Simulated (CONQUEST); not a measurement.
# HgSe (F-43m) in CONQUEST: notebook

The runs below take HgSe through equation of state, with PBE.

Everything below comes from runs of CONQUEST 1.3. Logs are shortened: lines on timing, memory, paths and dates and some standing lists are left out, and cuts for length are marked.

## (1) Starting point

The structure is cubic, space group F-43m (No. 216). The conventional cell has a = 6.078 Å, b = 6.078 Å, c = 6.078 Å, α = 90.00°, β = 90.00°, γ = 90.00°. Hg (site symmetry -43m) is surrounded by 4 Se at 2.63 Å. Se (site symmetry -43m) is surrounded by 4 Hg at 2.63 Å.

## (2) Equation of state, PBE, 26.38 Å³/atom (volume scaled by 0.94)

File Conquest_input:

```
IO.Title HgSe
IO.Coordinates coords.dat
IO.FractionalAtomicCoords T
IO.Iprint 2
IO.Iprint_init 1
General.NumberOfSpecies 2
General.PseudopotentialType hamann
AtomMove.TypeOfRun static
AtomMove.FullStress T
Grid.PointsAlongX 48
Grid.PointsAlongY 48
Grid.PointsAlongZ 60
DM.SolutionMethod diagon
Diag.MPMesh T
Diag.GammaCentred T
Diag.MPMeshX 6
Diag.MPMeshY 6
Diag.MPMeshZ 5
Diag.kT 0.00183747
minE.SCTolerance 1e-6
SC.MaxIters 100
IO.AtomChargeOutput T
%block ChemicalSpeciesLabel
1 200.590 Hg
2 78.960 Se
%endblock
```

File coords.dat:

```
    7.9558609272     0.0000000000     0.0000000000
    0.0000000000     7.9558609272     0.0000000000
    0.0000000000     0.0000000000    11.2512864238
4
  0.0000000000   0.0000000000   0.0000000000 1 T T T
  0.5000000000   0.5000000000   0.5000000000 1 T T T
  0.0000000000   0.5000000000   0.2500000000 2 T T T
  0.5000000000   0.0000000000   0.7500000000 2 T T T
```

Potentials or basis: PseudoDojo NC PBE, DZ, grid of 48 × 48 × 60 points.

Started as:

```sh
$ Conquest
```

The program printed:

```text
Simulation cell dimensions:     7.9559 a0 x     7.9559 a0 x    11.2513 a0

      Atomic coordinates (a0)
         Atom         X         Y         Z  Species
            1    0.0000    0.0000    0.0000        1
            2    3.9779    3.9779    5.6256        1
            3    0.0000    3.9779    2.8128        2
            4    3.9779    0.0000    8.4385        2

         Monkhorst-Pack mesh:   6 x   6 x   5 gamma-centred
        This calculation includes non-local pseudopotentials,
         with a maximum core radius of      6.61936088

    Job title: HgSe
    Job to be run: static calculation

[... 5 lines left out ...]
      Using Fermi-Dirac smearing

    Integration grid size:     48 x   48 x   60

    Integration grid spacing:  0.166 a0 x 0.166 a0 x 0.188 a0

    Number of species:  2
    --------------------------------------------------------
    |   #  mass (au)  Charge (e)  SF Rad (a0)  NSF  Label  |
    --------------------------------------------------------
    |   1    200.590      20.000        6.938   16  Hg     |
    |   2     78.960      16.000        6.563   13  Se     |
    --------------------------------------------------------
          SCF tolerance:                 0.00000100
          SCF iterations:               100

    The functional used will be GGA PBE96

           radial cut-off to be used is taken to be max PAO cut-off radius for this species:    6.619361

           greatest ang. mom. for making density from PAOs:  2

           radial cut-off to be used is taken to be max PAO cut-off radius for this species:    6.366323

           greatest ang. mom. for making density from PAOs:  2
    Minimum blocs/proc is     2160. Maximum blocs/proc is     2160
    set_atom_dens: In set_atomic_density, electrons :      72.000000000000
 matrix_size & matrix_size_padH =           58          58

    Screened ion int: energy:    -448.666642050055 Ha

    new_SC_potl: Starting.  Tolerance:  0.10000E-05

    PulayMixSC: Starting Pulay mixing, A_up =  0.500 A_dn =  0.500
    PulayMixSC: Spin non-polarised calculation.
          Harris-Foulkes Energy            :      -575.604984632695619 Ha
          GroundState Energy (E-(1/2)TS)   :      -575.605012515034787 Ha
          Free Energy (E-TS)               :      -575.605040397373955 Ha
          DFT Total Energy                 :      -575.526592646355311 Ha
          Total number of electrons        :        72.000000000001236
    PulayMixSC: Pulay iteration     1 residual:              0.13392E-02
          Harris-Foulkes Energy            :      -575.568347841949048 Ha
          GroundState Energy (E-(1/2)TS)   :      -575.568375902607386 Ha
          Free Energy (E-TS)               :      -575.568403963265837 Ha
          DFT Total Energy                 :      -575.566867216362880 Ha
          Total number of electrons        :        72.000024290008867
    PulayMixSC: Pulay iteration     2 residual:              0.51736E-03
          Harris-Foulkes Energy            :      -575.567448306290544 Ha
          GroundState Energy (E-(1/2)TS)   :      -575.567476351131290 Ha
          Free Energy (E-TS)               :      -575.567504395972037 Ha
          DFT Total Energy                 :      -575.567188952189326 Ha
          Total number of electrons        :        72.000036650901009
    PulayMixSC: Pulay iteration     3 residual:              0.24755E-03
          Harris-Foulkes Energy            :      -575.567201150376718 Ha
          GroundState Energy (E-(1/2)TS)   :      -575.567229201984219 Ha
          Free Energy (E-TS)               :      -575.567257253591833 Ha
          DFT Total Energy                 :      -575.567200943220314 Ha
          Total number of electrons        :        72.000049811151371
    PulayMixSC: Pulay iteration     4 residual:              0.51038E-05
          Harris-Foulkes Energy            :      -575.567201146869593 Ha
          GroundState Energy (E-(1/2)TS)   :      -575.567229198052473 Ha
          Free Energy (E-TS)               :      -575.567257249235467 Ha
          DFT Total Energy                 :      -575.567201069583348 Ha
          Total number of electrons        :        72.000049286535386
    PulayMixSC: Pulay iteration     5 residual:              0.16218E-05
          Harris-Foulkes Energy            :      -575.567201105797949 Ha
          GroundState Energy (E-(1/2)TS)   :      -575.567229156634767 Ha
          Free Energy (E-TS)               :      -575.567257207471471 Ha
          DFT Total Energy                 :      -575.567201105382765 Ha
          Total number of electrons        :        72.000049473541992
    PulayMixSC: Pulay iteration     6 residual:              0.11840E-06
    PulayMixSC: Reached SCF tolerance of  0.11840E-06 after      6 iterations
      | Number of electrons      =        72.000049
      |* band energy as 2Tr[K.H] =       -99.175826903329437 Ha
      |  screened ion-ion energy =      -448.666642050055486 Ha
      |  Ha correction           =         1.329650182506636 Ha
      |  XC correction           =       -29.054386149242614 Ha
      | GS Energy as E-(1/2)TS   =      -575.567229156634767 Ha
      | Free Energy as E-TS      =      -575.567257207471471 Ha
      |* Harris-Foulkes energy   =      -575.567201105797949 Ha
      |* DFT total energy        =      -575.567201105382765 Ha
      |  estimated accuracy      =        -0.000000000415184 Ha

    force: Forces on atoms (Ha/a0)
    force:  Atom   X              Y              Z
    force:     1  -0.0000000000  -0.0000000000  -0.0000000000
    force:     2  -0.0000000000  -0.0000000000  -0.0000000000
    force:     3  -0.0000000000  -0.0000000000  -0.0000000000
    force:     4  -0.0000000000  -0.0000000000   0.0000000000

    force: Maximum force :        0.00000000(Ha/a0) on atom         1 in z direction
    force: Force Residual:        0.00000000 Ha/a0
    force: Total stress:        -12.92590623     0.00000000     0.00000000 GPa
                             0.00000000   -12.92590623     0.00000000
                             0.00000000     0.00000000   -12.90314348
    force: Average pressure:     12.91831865 GPa

    force: Finished force
    get_E_and_F: Change in energy during last step of electronic optimisation:  0.41072E-07

    BIBLIOGRAPHY: Please consider citing the following references in the conquest.bib file

    CONQUEST:         Bowler2002pt, Miyazaki2004, Nakata2020
    Basis:            Bowler2019
    DM:               Bowler:2006xr
    Pseudopotentials: Hamann2013, Bowler2019
    XC functional:    Perdew1996
```

Wall time 18 s (1 thread of AMD EPYC 9R45 (Zen 5), shared host); peak memory 0.59 GiB.

Results:

```
Free energy            : -15661.9829 eV
Pressure               : 12.9 GPa
Band gap on the k mesh : none (metal or under the smearing width)
Mulliken charges       : Hg +0.97; Se -0.97 e
```

Caveat: the atomic basis is small; Mulliken charges move with the basis; the basis of atomic orbitals isn't converged, which shifts pressures, moduli and gaps.

## (3) Equation of state, PBE, 26.94 Å³/atom (volume scaled by 0.96)

Conquest_input is that of step 2.

File coords.dat:

```
    8.0118899628     0.0000000000     0.0000000000
    0.0000000000     8.0118899628     0.0000000000
    0.0000000000     0.0000000000    11.3305234458
4
  0.0000000000   0.0000000000   0.0000000000 1 T T T
  0.5000000000   0.5000000000   0.5000000000 1 T T T
  0.0000000000   0.5000000000   0.2500000000 2 T T T
  0.5000000000   0.0000000000   0.7500000000 2 T T T
```

Potentials or basis: PseudoDojo NC PBE, DZ, grid of 48 × 48 × 60 points.

Started as:

```sh
$ Conquest
```

Wall time 18 s (1 thread of AMD EPYC 9R45 (Zen 5), shared host); peak memory 0.59 GiB.

The run converged. Its results:

| Property | Result |
| --- | --- |
| Free energy | -15662.1501 eV |
| Pressure | 11.0 GPa |
| Band gap on the k mesh | none (metal or under the smearing width) |
| Mulliken charges | Hg +0.95; Se -0.95 e |

Caveat: the atomic basis is small; Mulliken charges move with the basis; the basis of atomic orbitals isn't converged, which shifts pressures, moduli and gaps.

## (4) Equation of state, PBE, 27.51 Å³/atom (volume scaled by 0.98)

Conquest_input is that of step 3.

File coords.dat:

```
    8.0671461224     0.0000000000     0.0000000000
    0.0000000000     8.0671461224     0.0000000000
    0.0000000000     0.0000000000    11.4086674562
4
  0.0000000000   0.0000000000   0.0000000000 1 T T T
  0.5000000000   0.5000000000   0.5000000000 1 T T T
  0.0000000000   0.5000000000   0.2500000000 2 T T T
  0.5000000000   0.0000000000   0.7500000000 2 T T T
```

Started as:

```sh
$ Conquest
```

Run time: 16 s. Hardware: 1 thread of AMD EPYC 9R45 (Zen 5), shared host; peak memory 0.56 GiB.

Results (log left out):

```yaml
Free_energy: -15662.2921 eV
Pressure: 9.3 GPa
Band_gap_on_the_k_mesh: none (metal or under the smearing width)
Mulliken_charges: Hg +0.94; Se -0.94 e
```

Caveat: the atomic basis is small; Mulliken charges move with the basis; the basis of atomic orbitals isn't converged, which shifts pressures, moduli and gaps.

## (5) Equation of state, PBE, 28.07 Å³/atom

Conquest_input is that of step 4.

File coords.dat:

```
    8.1216555200     0.0000000000     0.0000000000
    0.0000000000     8.1216555200     0.0000000000
    0.0000000000     0.0000000000    11.4857553855
4
  0.0000000000   0.0000000000   0.0000000000 1 T T T
  0.5000000000   0.5000000000   0.5000000000 1 T T T
  0.0000000000   0.5000000000   0.2500000000 2 T T T
  0.5000000000   0.0000000000   0.7500000000 2 T T T
```

Started as:

```sh
$ Conquest
```

It took 16 s on 1 thread of AMD EPYC 9R45 (Zen 5), shared host; peak memory 0.56 GiB.

The run converged. Its results:

```
Free energy            : -15662.4123 eV
Pressure               : 7.8 GPa
Band gap on the k mesh : none (metal or under the smearing width)
Mulliken charges       : Hg +0.92; Se -0.92 e
```

Caveat: the atomic basis is small; Mulliken charges move with the basis; the basis of atomic orbitals isn't converged, which shifts pressures, moduli and gaps.

## (6) Equation of state, PBE, 28.63 Å³/atom (volume scaled by 1.02)

Conquest_input is that of step 5.

File coords.dat:

```
    8.1754428856     0.0000000000     0.0000000000
    0.0000000000     8.1754428856     0.0000000000
    0.0000000000     0.0000000000    11.5618222075
4
  0.0000000000   0.0000000000   0.0000000000 1 T T T
  0.5000000000   0.5000000000   0.5000000000 1 T T T
  0.0000000000   0.5000000000   0.2500000000 2 T T T
  0.5000000000   0.0000000000   0.7500000000 2 T T T
```

Potentials or basis: PseudoDojo NC PBE, DZ, grid of 48 × 48 × 60 points.

Started as:

```sh
$ Conquest
```

Run time: 16 s. Hardware: 1 thread of AMD EPYC 9R45 (Zen 5), shared host; peak memory 0.56 GiB.

It converged, with:

```yaml
Free_energy: -15662.5113 eV
Pressure: 6.4 GPa
Band_gap_on_the_k_mesh: none (metal or under the smearing width)
Mulliken_charges: Hg +0.91; Se -0.91 e
```

Caveat: the atomic basis is small; Mulliken charges move with the basis; the basis of atomic orbitals isn't converged, which shifts pressures, moduli and gaps.

## (7) Equation of state, PBE, 29.19 Å³/atom (volume scaled by 1.04)

Conquest_input is that of step 6.

File coords.dat:

```
    8.2285316648     0.0000000000     0.0000000000
    0.0000000000     8.2285316648     0.0000000000
    0.0000000000     0.0000000000    11.6369010787
4
  0.0000000000   0.0000000000   0.0000000000 1 T T T
  0.5000000000   0.5000000000   0.5000000000 1 T T T
  0.0000000000   0.5000000000   0.2500000000 2 T T T
  0.5000000000   0.0000000000   0.7500000000 2 T T T
```

Started as:

```sh
$ Conquest
```

Run time: 16 s. Hardware: 1 thread of AMD EPYC 9R45 (Zen 5), shared host; peak memory 0.55 GiB.

It converged, with:

| Property | Result |
| --- | --- |
| Free energy | -15662.5928 eV |
| Pressure | 5.2 GPa |
| Band gap on the k mesh | none (metal or under the smearing width) |
| Mulliken charges | Hg +0.90; Se -0.90 e |

Caveat: the atomic basis is small; Mulliken charges move with the basis; the basis of atomic orbitals isn't converged, which shifts pressures, moduli and gaps.

## (8) Equation of state, PBE, 29.75 Å³/atom (volume scaled by 1.06)

Conquest_input is that of step 7.

File coords.dat:

```
    8.2809441076     0.0000000000     0.0000000000
    0.0000000000     8.2809441076     0.0000000000
    0.0000000000     0.0000000000    11.7110234663
4
  0.0000000000   0.0000000000   0.0000000000 1 T T T
  0.5000000000   0.5000000000   0.5000000000 1 T T T
  0.0000000000   0.5000000000   0.2500000000 2 T T T
  0.5000000000   0.0000000000   0.7500000000 2 T T T
```

Started as:

```sh
$ Conquest
```

Wall time 15 s (1 thread of AMD EPYC 9R45 (Zen 5), shared host); peak memory 0.53 GiB.

It converged, with:

```yaml
Free_energy: -15662.6580 eV
Pressure: 4.1 GPa
Band_gap_on_the_k_mesh: none (metal or under the smearing width)
Mulliken_charges: Hg +0.89; Se -0.89 e
```

Caveat: the atomic basis is small; Mulliken charges move with the basis; the basis of atomic orbitals isn't converged, which shifts pressures, moduli and gaps.

## (9) Equation of state, PBE

Potentials or basis: PseudoDojo NC PBE, DZ, grid of 48 × 48 × 60 points.

This step only gathers the single runs of the series.

What came out:

| Property | Result |
| --- | --- |
| Equilibrium volume | 32.57 Å³/atom (rough: see the caveat) |
| Bulk modulus | 36 GPa (rough) |

Energy against volume, from the lowest point:
| volume (Å³/atom) | energy (meV/atom) |
| --- | --- |
| 26.383 | 168.76 |
| 26.944 | 126.98 |
| 27.505 | 91.47 |
| 28.067 | 61.43 |
| 28.628 | 36.67 |
| 29.189 | 16.28 |
| 29.751 | 0.00 |

Caveat: the minimum lies near or beyond the end of the volumes run; the atomic basis is small; the basis of atomic orbitals isn't converged, which shifts pressures, moduli and gaps. Spin-orbit coupling is left out, which matters for the levels of Hg.

## (10) The reference run

An earlier run on the cell as given: functional PBE; potentials or basis PseudoDojo NC PBE, DZP, grid cutoff 120 Ha; k mesh 6 × 6 × 5; occupations fermi-dirac, width 0.05 eV; no spin polarisation.

- Pressure: 5.9 GPa
- Band gap on the k mesh: none (metal or under the smearing width)
- Mulliken charges: Hg +0.51; Se -0.51 e
